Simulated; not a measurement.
Li3Bi (Fm-3m) from a database of computed structures, relaxed with r2SCAN in a PAW code: the symmetry is Fm-3m (No. 225, cubic); conventional cell a = 6.701 Å, 18.81 Å³ an atom. Li has 4 Li at 2.90 Å and 4 Bi at 2.90 Å; Li has 8 Li at 2.90 Å and 6 Bi at 3.35 Å; Bi has 14 Li at 2.90–3.35 Å. The primitive cell holds 4 atoms in 75.24 Å³. Calculated for a static, non-magnetic cell.

Computed values: PBE gives a gap of 0.37 eV and PBE0 (25 % exact exchange) 1.40 eV; one over PBE's mean ε∞ is 0.077. HSE06+SOC (4×4×4) gives a least gap of 0.20 eV and a least direct gap of 0.99 eV. r2SCAN's ε∞ is 10.67.

(1) What is the density?

(2) Taking the gap as linear in the share of unscreened exchange, estimate the gap of the hybrid whose share is 1/ε∞.

(3) At what wavelength does absorption set in by HSE06+SOC, excitons left aside?

(4) What refractive index and reflectivity at normal incidence follow, below the gap and above the phonons?

## Answers

(1) The cell holds 3 Li, 1 Bi: M = 3×6.940 + 1×208.980 = 229.80 u in V = 75.24 Å³. ρ = 1.66054 × M/V = 1.66054 × 229.80/75.24 = 5.072 g/cm³, for the static r2SCAN lattice.

(2) The slope is (1.40 − 0.37)/0.25 = 4.12 eV per unit share, so E_g ≈ 0.37 + 4.12 × 0.077 = 0.69 eV. The run with that share gives 0.66 eV (4×4×4 mesh), -0.03 eV from the straight line.

(3) λ = 1239.84 eV nm/E: 6199 nm for the least gap, where it needs phonons and is weak, and 1252 nm for direct transitions. That lies in the infrared.

(4) n = √10.67 = 3.266; R = ((n − 1)/(n + 1))² = (2.266/4.266)² = 28.2 % a face.

Only the levels marked +SOC include spin-orbit coupling.

The meshes of the hybrids are coarse, so their gaps aren't converged to the digits shown.

Cost: 9 timed runs behind this (inputs of 4 atoms) took 1.2 s to 3.2 min of wall time each (median 22 s), on 2 threads of Arm Neoverse V1. For example: PBE band structure, 1.9 s; PBE relaxation, 2.8 s; r2SCAN relaxation, 6.6 s; PBE0 single point, 42 s. Launch command: `dft run input.yaml --threads 2 --pin off --max-ram 2211MiB --backend cpu --events-out ev --progress --plain --runs-dir out`. Each time covers all that its run computed. The hosts were shared, and the program was a development build.
